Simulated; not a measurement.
The system is ZrO2.

```
Zr O
1.0
     5.26000    0.00000    0.00000
     0.00000    5.06800    0.00000
     0.00000    0.00000    5.07700
Zr O
4 8
Direct
  0.53000 0.73300 0.25000
  0.47000 0.26700 0.75000
  0.03000 0.26700 0.25000
  0.97000 0.73300 0.75000
  0.72900 0.46300 0.50000
  0.27100 0.53700 0.00000
  0.22900 0.53700 0.50000
  0.77100 0.46300 0.00000
  0.86100 0.93200 0.39400
  0.13900 0.06800 0.89400
  0.36100 0.06800 0.39400
  0.63900 0.93200 0.89400
```

Measurements of this composition are mostly on another form, of space group No. 14.

Base run:

| Property | Result |
| --- | --- |
| Program | unnamed code |
| Functional | PBE |
| Potentials or basis | built-in PAW |
| Cutoff | 420 eV |
| Density cutoff | 1680 eV |
| k mesh | 4 × 4 × 4 |
| Occupations | fermi-dirac, width 0.05 eV |
| Spin | no spin polarisation |
| Hubbard terms | Zr d U = 4 eV |

Its results: band gap on the k mesh 4.62 eV, indirect (least direct gap 4.75 eV); pressure 11.2 GPa; largest force 0.227 eV/Å.

Q: The run is repeated on the same cell with these changes: hubbard terms from Zr d U = 4 eV to Zr d U = 5 eV. What comes out?

A: Band gap on the k mesh 4.81 eV, indirect (least direct gap 4.96 eV); pressure 12.6 GPa; largest force 0.266 eV/Å.

A k mesh can miss the band edges.

Not every run made on this cell is shown here.

Of two timed runs behind this (PBE+U single point; inputs of 12 atoms), the shorter took 9 s of wall time and the longer 9.2 s, on 4 threads of Arm Neoverse V1. Launch command: `dft run input.yaml --threads 4 --pin off --max-ram 11264MiB --backend cpu --events-out ev --progress --plain --runs-dir out`. The hosts were shared, so the times are rough. The program was a development build.
